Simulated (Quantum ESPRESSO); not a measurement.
MnRh under changes of volume

One of the cells (13.746 Å³/atom); the others are scaled copies at fixed shape and fractional positions:

```xyz
2
Lattice="2.7789 0.0000 0.0000 0.0000 2.7789 0.0000 0.0000 0.0000 3.5600" Properties=species:S:1:pos:R:3 pbc="T T T"
Rh    1.3895    1.3895    1.7800
Mn    0.0000    0.0000    0.0000
```

| Item | Value |
| --- | --- |
| Program | Quantum ESPRESSO 7.5 |
| Functional | LDA |
| Potentials or basis | GBRV 1.5 LDA |
| Cutoff | 612 eV |
| Density cutoff | 4898 eV |
| k mesh | 10 × 10 × 8 |
| Occupations | fermi-dirac, width 0.05 eV |
| Spin | collinear spin, ferromagnetic start |
| Starting moments | [0.6, 4.0] μB |

```csv
volume (Å³/atom),energy over the lowest point (meV/atom),moment (μB per cell)
12.921,0.00,1.76
13.196,?,?
13.471,52.65,2.99
13.746,78.46,3.14
14.021,108.48,3.25
14.296,142.42,3.35
14.571,179.61,3.45
```

**Question.** What does the run at 13.196 Å³/atom give?

**Answer.** Energy over the lowest point 30.90 meV/atom; moment 2.74 μB per cell.

Worked out: A Birch-Murnaghan fit of order 3 (a polynomial in V^(-2/3)) to the other rows has no minimum within the range. It gives 26.43 meV/atom at 13.196 Å³/atom, against the run's 30.90. Pressures are left out, since they don't match the slope of the energies. A parabola through the other rows of the moment, of slope 1.85 μB per Å³/atom there, gives 2.38 μB, against the run's 2.74.

Energies are extrapolated to zero smearing.

Timing: 7 timed runs behind this (LDA single point; inputs of 2 atoms) took 40 to 60 s of wall time each (median 43 s), on 2 MPI ranks of Intel Xeon Platinum 8488C (Sapphire Rapids). Launch command: `OMP_NUM_THREADS=1 mpirun -n 2 pw.x -nk 2 -in pw.in > pw.out`. The hosts were shared with other jobs.
